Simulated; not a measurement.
**NaF: vacancy hop by nudged elastic band**

The command:

```bash
dft run input.yaml --threads 4 --pin off --max-ram 8192MiB --backend cpu --events-out ev --progress --plain --runs-dir out
```

The input file (plane waves):

```yaml
crystal:
  lattice:
    - [0.0, 4.7048416, 4.7048416]
    - [4.7048416, 0.0, 4.7048416]
    - [4.7048416, 4.7048416, 0.0]
  atoms:
    - { symbol: Na, position: [0.00104847, -0.0001884, -0.0018525] }
    - { symbol: Na, position: [0.0020652, 0.00680957, 0.49803875] }
    - { symbol: F, position: [0.2463414, 0.25091798, 0.75676938] }
    - { symbol: Na, position: [0.00333457, 0.49873583, -0.00110064] }
    - { symbol: F, position: [0.24537454, 0.7519195, 0.2545764] }
    - { symbol: Na, position: [0.00301042, 0.5026185, 0.49906961] }
    - { symbol: F, position: [0.25061994, 0.749833, 0.74863573] }
    - { symbol: Na, position: [0.50445044, -0.00153401, -0.0003647] }
    - { symbol: F, position: [0.74799375, 0.25438277, 0.24730432] }
    - { symbol: Na, position: [0.50240852, -0.00066738, 0.49827187] }
    - { symbol: F, position: [0.74772013, 0.24916049, 0.75213752] }
    - { symbol: Na, position: [0.49521312, 0.5040454, 0.00519146] }
    - { symbol: F, position: [0.74540131, 0.75840526, 0.24504865] }
    - { symbol: Na, position: [0.49711433, 0.50478968, 0.49262709] }
    - { symbol: F, position: [0.74693639, 0.75379571, 0.74924186] }
kpoints:
  mp_grid: { grid: [3, 3, 3] }
magnetization:
  spin_polarized: false
scf:
  occupations: { method: fermi_dirac, width: 0.05 }
hamiltonian:
  pseudopotentials: { kind: paw }
  xc: pbesol
basis:
  ecutwfc: 420
neb:
  images: 3
  relax_end_points: true
  climbing: true
  f_tol: 0.05
  max_iterations: 40
  order_check: false
  final_atoms:
    - { symbol: Na, position: [0.00104847, -0.0001884, -0.0018525] }
    - { symbol: Na, position: [0.0020652, 0.00680957, 0.49803875] }
    - { symbol: F, position: [0.2463414, 0.25091798, 0.75676938] }
    - { symbol: Na, position: [0.00333457, 0.49873583, -0.00110064] }
    - { symbol: F, position: [0.24537454, 0.7519195, 0.2545764] }
    - { symbol: Na, position: [0.00301042, 0.5026185, 0.49906961] }
    - { symbol: F, position: [0.25061994, 0.749833, 0.74863573] }
    - { symbol: Na, position: [0.50445044, -0.00153401, -0.0003647] }
    - { symbol: F, position: [0.74799375, 0.25438277, 0.24730432] }
    - { symbol: Na, position: [0.50240852, -0.00066738, 0.49827187] }
    - { symbol: F, position: [0.74772013, 0.24916049, 0.75213752] }
    - { symbol: Na, position: [0.49521312, 0.5040454, 0.00519146] }
    - { symbol: F, position: [0.25263664, 1.24783116, 0.24884899] }
    - { symbol: Na, position: [0.49711433, 0.50478968, 0.49262709] }
    - { symbol: F, position: [0.74693639, 0.75379571, 0.74924186] }
```

Origin of the cell: a database entry, scaled a little.

The cell is 2×2×2 cells of NaF with one F taken out; atom 13 (F) hops into the empty site, 3.27 Å away before the end points are relaxed. All atoms were shaken by about 0.02 Å first.

Output (shortened):

```
Warning: neb: disabling space-group detection — the band's intermediate images generally break the endpoint symmetry, so no spatial operation reduces the k-mesh or symmetrises the density, ex […]
Pseudopotentials: kind: paw
Pseudopotential: Na, paw, valence charge 9, recommended cutoff 420 eV (normal), Na.paw
Pseudopotential: F, paw, valence charge 7, recommended cutoff 420 eV (normal), F.paw
Functional definition: PBEsol
  exchange = pbesol_x
  correlation = pbesol_c
parallel-image band execution: 3 concurrent image workers
NEB image 0
Crystal: 15 atoms, lattice volume = 208.288 Å³
Basis set: ecut = 420 eV, 4015 PW (Γ), exchange–correlation on 90×90×90 points (8 copies of the dense FFT grid, shifted against one another)
Bands: 76, of which v1, the nominal top of the filled ones, is band 61 counted from 1 (60 counted from 0)
Symmetry: 1 space group operations
k-points: 14 of 27 (time reversal used)
[… 6 lines left out …]
Initial density: superposition of atomic densities (neutral atoms: chi_scale 0, normalization atom), corrected by the library's trained network
Functional: x = pbesol(κ = 0.804, μ = 0.123457), c = pbesol(β = 0.046)
SCF iter   1: F=—  HF=-17427.262272 eV  Δρ=1.29e-2  dr2=2.63e-1  defer=8
SCF iter   2: F=—  HF=-17427.275560 eV  Δρ=1.62e-2  dr2=3.08e-1  defer=148
SCF iter   3: F=—  HF=-17427.185656 eV  Δρ=2.57e-3  dr2=1.09e-2  defer=148
[… 2 lines left out …]
SCF iter   6: F=—  HF=-17427.182105 eV  Δρ=9.59e-5  dr2=1.83e-5  defer=148
SCF iter   7: F=—  HF=-17427.182019 eV  Δρ=2.09e-5  dr2=8.81e-7  defer=148
SCF iter   8: F=-17427.182020 eV  HF=-17427.182020 eV  Δρ=5.88e-6  dr2=7.58e-8
NEB iter   1: max|band force component| = 3.858e0 eV/Å  barrier→ = 2.5136 eV  barrier← = 2.5136 eV  Δτ_max = 0.0854 Å  (51 SCF iters)
NEB iter   2: max|band force component| = 2.256e0 eV/Å  barrier→ = 1.7093 eV  barrier← = 1.7093 eV  Δτ_max = 0.1281 Å  (27 SCF iters)
NEB iter   3: max|band force component| = 6.975e-1 eV/Å  barrier→ = 1.1618 eV  barrier← = 1.1618 eV  Δτ_max = 0.0614 Å  (26 SCF iters)
NEB iter   4: max|band force component| = 1.825e-1 eV/Å  barrier→ = 1.0669 eV  barrier← = 1.0669 eV  CI = image 2  Δτ_max = 0.0422 Å  (24 SCF iters)
NEB iter   5: max|band force component| = 3.837e-2 eV/Å  barrier→ = 1.0551 eV  barrier← = 1.0551 eV  CI = image 2  Δτ_max = 0.0101 Å  (22 SCF iters)
NEB iter   6: max|band force component| = 3.818e-2 eV/Å  barrier→ = 1.0538 eV  barrier← = 1.0538 eV  CI = image 2  Δτ_max = 0.0000 Å  (7 SCF iters)
--- NEB band (5 images, 6 band iterations, 157 SCF iterations, 39 more in tests of the images' electronic states and relaxations of end points) ---
  forward barrier  = 1.053762 eV
  backward barrier = 1.053771 eV
  lagrangian_above_aufbau_ev (what the smearing adds, to first order; not taken off the barriers): saddle image -0.010971 eV, end points -0.012841 and -0.012841 eV
  climbing image's point = of an order that was not read
  energies are F+E_penalty+E_count in eV, relative to image 0
  image     s (Å)  Δ vs image 0  max|band force component| (eV/Å)
      0    0.0000      0.000000                                 —
      1    0.8778      0.496252                          3.818e-2
  *   2    1.7583      1.053762                          1.521e-2
      3    2.6391      0.496023                          3.811e-2
      4    3.5171     -0.000009                                 —
```

The converged band:

```tsv
image	path over all atoms (Å)	ΔF (eV)	F x	y	z (Å)
0	0.00	0.000	4.71	4.70	7.06
1	0.88	0.496	5.27	4.14	7.06
2	1.76	1.054	5.89	3.52	7.06
3	2.64	0.496	6.51	2.91	7.06
4	3.52	0.000	7.06	2.35	7.06
```

Relaxed start, forces in eV/Å:

```xyz
15
Lattice="0.000 4.705 4.705 4.705 0.000 4.705 4.705 4.705 0.000" Properties=species:S:1:pos:R:3:forces:R:3 pbc="T T T" image=0
Na    0.008   -0.005    0.007    0.003    0.002   -0.002
Na    2.362    2.347   -0.057   -0.005    0.000   -0.003
F     4.713    4.701    2.358    0.000   -0.003    0.003
Na    2.360   -0.071    2.360    0.003    0.000   -0.002
F     4.715    2.347    4.710   -0.003    0.000    0.004
Na    4.779    2.348    2.358    0.002   -0.002    0.004
F     7.065    4.700    4.712    0.001   -0.001    0.000
Na   -0.058    2.347    2.360    0.003    0.001   -0.005
F     2.361    4.699    4.712   -0.001    0.001    0.001
Na    2.359    4.765    2.360    0.002    0.001   -0.002
F     4.714    7.051    4.712   -0.002    0.001    0.000
Na    2.361    2.347    4.777    0.002    0.000    0.001
F     4.713    4.698    7.064   -0.002    0.003    0.001
Na    4.712    4.699    4.712    0.002   -0.001   -0.001
F     7.066    7.052    7.064   -0.002    0.000    0.001
```

Highest image (2), forces in eV/Å:

```xyz
15
Lattice="0.000 4.705 4.705 4.705 0.000 4.705 4.705 4.705 0.000" Properties=species:S:1:pos:R:3:forces:R:3 pbc="T T T" image=2
Na    0.090   -0.086   -0.124   -0.001    0.001   -0.005
Na    2.277    2.432    0.137    0.001   -0.001    0.005
F     4.766    4.647    2.359    0.008   -0.008    0.000
Na    2.283   -0.080    2.359   -0.001   -0.001    0.000
F     4.644    2.281    4.643    0.002    0.002    0.006
Na    4.789    2.425    2.359    0.001    0.001    0.000
F     7.132    4.769    4.643   -0.002   -0.002    0.006
Na   -0.238    2.103    2.360    0.015    0.015    0.000
F     2.427    4.769    4.779   -0.002   -0.002   -0.006
Na    2.605    4.947    2.359   -0.015   -0.015    0.001
F     4.645    6.986    4.779    0.002    0.002   -0.006
Na    2.277    2.431    4.581    0.001   -0.001   -0.005
F     5.888    3.525    7.062    0.000    0.000   -0.001
Na    4.795    4.618    4.842   -0.001    0.001    0.005
F     7.011    7.107    7.064   -0.007    0.008    0.000
```

Relaxed end, forces in eV/Å:

```xyz
15
Lattice="0.000 4.705 4.705 4.705 0.000 4.705 4.705 4.705 0.000" Properties=species:S:1:pos:R:3:forces:R:3 pbc="T T T" image=4
Na    0.006   -0.002    0.071    0.001    0.003    0.000
Na    2.359    2.350    0.007   -0.003    0.001   -0.004
F     4.711    4.703    2.358   -0.001    0.000    0.001
Na    2.293   -0.002    2.359    0.000    0.000   -0.001
F     4.712    2.350    4.710   -0.002    0.001    0.002
Na    4.713    2.416    2.357   -0.003    0.000    0.003
F     7.063    4.703    4.709    0.001    0.000    0.004
Na    0.006    2.285    2.360    0.001   -0.001   -0.007
F     2.359    4.702    4.711    0.000    0.002   -0.001
Na    2.423    4.703    2.359    0.003   -0.001   -0.001
F     4.711    7.056    4.710    0.000   -0.001    0.002
Na    2.359    2.350    4.711    0.002    0.001   -0.002
F     7.063    2.351    7.063    0.001    0.000    0.001
Na    4.711    4.703    4.645    0.001   -0.003   -0.001
F     7.064    7.055    7.062   -0.001    0.000    0.003
```

Barrier of this path: 1.05 eV forwards, 1.05 eV backwards, after 6 band iterations.

Caveats: no moments, though an odd count or open d shells may carry them; the k mesh is coarse if the cell is a metal; a small cell with a neutral vacancy and no spin, whose shape can make like sites unlike; the cell is held at a rescaled volume, and strain moves barriers; the hop was drawn among near neighbours and need not be the easiest path; few images and a loose tolerance, and neither the top nor the ends were tested for their order.

The run took 2.6 min on 4 threads of Arm Neoverse V1, with other jobs on the host, peak memory 1.2 GiB, from the program's own first density.
